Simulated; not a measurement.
SrFe2As2: the effect of starting spin order

SrFe2As2:

```
Sr As Fe
1.0
    -1.96215    1.96215    6.18220
     1.96215   -1.96215    6.18220
     1.96215    1.96215   -6.18220
Sr As Fe
1 2 2
Direct
  0.00000 0.00000 0.00000
  0.64000 0.64000 0.00000
  0.36000 0.36000 0.00000
  0.75000 0.25000 0.50000
  0.25000 0.75000 0.50000
```

Alike in all runs:

```yaml
Program: an electronic-structure code
Task: single point
Functional: PBEsol
Potentials_or_basis: built-in PAW
Cutoff: "420 eV (not typed: the program's choice for these potentials)"
k_mesh: 10 × 10 × 10
Occupations: fermi-dirac, width 0.05 eV
```

```tsv
starting spin order	spin	starting moments	energy over the lowest run (meV/atom)	final net moment (μB)	final largest site moment (μB)
spin off	no spin polarisation	-	?	?	?
fm	collinear spin, ferromagnetic start	[0.0, 0.0, 0.0, 3.0, 3.0] μB	0.0	0.00	1.68
afm	collinear spin, antiferromagnetic start	[0.0, 0.0, 0.0, 3.0, -3.0] μB	0.0	0.00	1.68
ferri	collinear spin, ferrimagnetic start	[0.0, 0.0, 0.0, 3.0, -1.5] μB	0.0	0.00	1.68
random	collinear spin, random start	[0.0, 0.0, 0.0, 0.93, -1.99] μB	0.0	0.00	1.68
ferromagnetic start, larger moments	collinear spin, ferromagnetic start	[0.0, 0.0, 0.0, 4.5, 4.5] μB	0.0	0.00	1.68
```

Problem. What does the run with starting spin order spin off give?

Solution. Energy over the lowest run 23.1 meV/atom; final net moment 0.00 μB; final largest site moment 0.00 μB.

Caveats: the starting moments weren't kept (some runs).

Run times: 6 timed runs behind this (PBEsol single point; inputs of 5 atoms) took 13 s to 6.1 min of wall time each (median 1.7 min), on 2 threads of Arm Neoverse V2. Launch command: `dft run input.yaml --threads 2 --pin off --max-ram 5632MiB --backend cpu --events-out ev --progress --plain --runs-dir out`. The hosts were shared, so the times are rough. The program was a development build.
